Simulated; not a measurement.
Monoclinic HfO2 (relaxed group P2_1/c), relaxed with r2SCAN. It is monoclinic, P2_1/c (No. 14); a = 5.114 Å, b = 5.181 Å, c = 5.295 Å, β = 99.5° in the conventional setting, 11.53 Å³ an atom. Hf has 7 O at 2.04–2.25 Å; O has 4 Hf at 2.14–2.25 Å; O has 3 Hf at 2.04–2.14 Å.

```
Hf O
1.0
     5.11386    0.00000    0.00476
     0.00000    5.18141    0.00000
    -0.87469    0.00000    5.22228
Hf O
4 8
Direct
  0.27619 0.45818 0.70819
  0.72381 0.95818 0.79181
  0.72381 0.54182 0.29181
  0.27619 0.04182 0.20819
  0.44793 0.74232 0.97851
  0.55207 0.24232 0.52149
  0.55207 0.25768 0.02149
  0.44793 0.75768 0.47851
  0.07015 0.33387 0.34395
  0.92985 0.83387 0.15605
  0.92985 0.66613 0.65605
  0.07015 0.16613 0.84395
```

The questions ask for values computed with an electronic-structure code on this geometry. No magnetic order and no zero-point or thermal motion.

Given (6×6×6 mesh): PBE gives an indirect gap of 4.09 eV, from Γ to Y₂; the least direct gap is 4.18 eV at Y₂.

(1) What does PBE+SOC give for the gap (6×6×6 mesh)?

(2) Estimate the gap with HSE06 on 4×4×4.

(3) Order these levels by the gap that they give, smallest first.
A. PBE
B. r2SCAN
C. HSE06
D. PBE0

(4) Relaxed again with PBEsol, is the cell stable at the zone centre, and where do its optical modes lie?

(5) What do these levels agree on?

(6) How do these values compare with experiment?

Answers

(1) With PBE+SOC the valence top lies at Γ and the conduction bottom at Y₂, 4.09 eV higher; the smallest vertical gap, at Y₂, is 4.18 eV. The gap differs by 0.00 eV from PBE's.

(2) The HSE06 gap is indirect, 5.69 eV (Γ to Y₂), below the direct gap of 5.78 eV at Y₂. The gap differs by +1.60 eV from PBE's.

(3) A (4.09 eV), B (4.60 eV), C (5.69 eV), D (6.45 eV).

(4) The zone-centre optical frequencies run from 116 to 756 cm⁻¹, none imaginary (the rest of the zone wasn't tested). With the long-range field the highest mode reaches 790 cm⁻¹.

(5) r2SCAN covers 32 % of the step from PBE to HSE06. Spin-orbit coupling moves the least or the direct gap by up to 0.01 eV, so it can be left out where a tenth of an eV counts. Among these functionals the gap stays indirect.

(6)
Comparison with experiment:
- Gap, measured 5.54 eV (indirect): PBE 4.09 (-1.45), PBE+SOC 4.09 (-1.45), HSE06 5.69 (+0.15), r2SCAN 4.60 (-0.94), PBE0 6.45 (+0.91) eV. Source: 5.54 eV (indirect gap; optical measurement quoted from earlier work; literature value quoted from ref. [13]; measurement temperature and method details not given here; quoted in “Temperature dependence of self-trapped exciton luminescence in nanostructured hafnia powder”, 2021, arxiv:2112.02602).
Measured gaps include zero-point and thermal shifts, optical ones also the exciton binding, and spin-orbit coupling, which only the levels marked +SOC hold. Reports marked as nanostructured, strained, doped, implanted or mixed samples, and transport gaps, were set aside.

The meshes of the hybrids are coarse, so their gaps aren't converged to the digits shown.

Timing: 9 timed runs behind this needed 5.9 s to 2.3 min of wall time each (median 18 s), on one NVIDIA H100 GPU, with 2 threads of AMD EPYC 7R13 (Zen 3). Among them: r2SCAN single point (12 atoms), 5.9 s; r2SCAN relaxation (12 atoms), 9.3 s; PBEsol relaxation (12 atoms), 18 s; PBEsol phonon run, 77 s; HSE06 single point (12 atoms), 90 s; PBE0 single point (12 atoms), 2.3 min. This isn't a like-for-like benchmark. The hosts were shared, and the program was a development build.
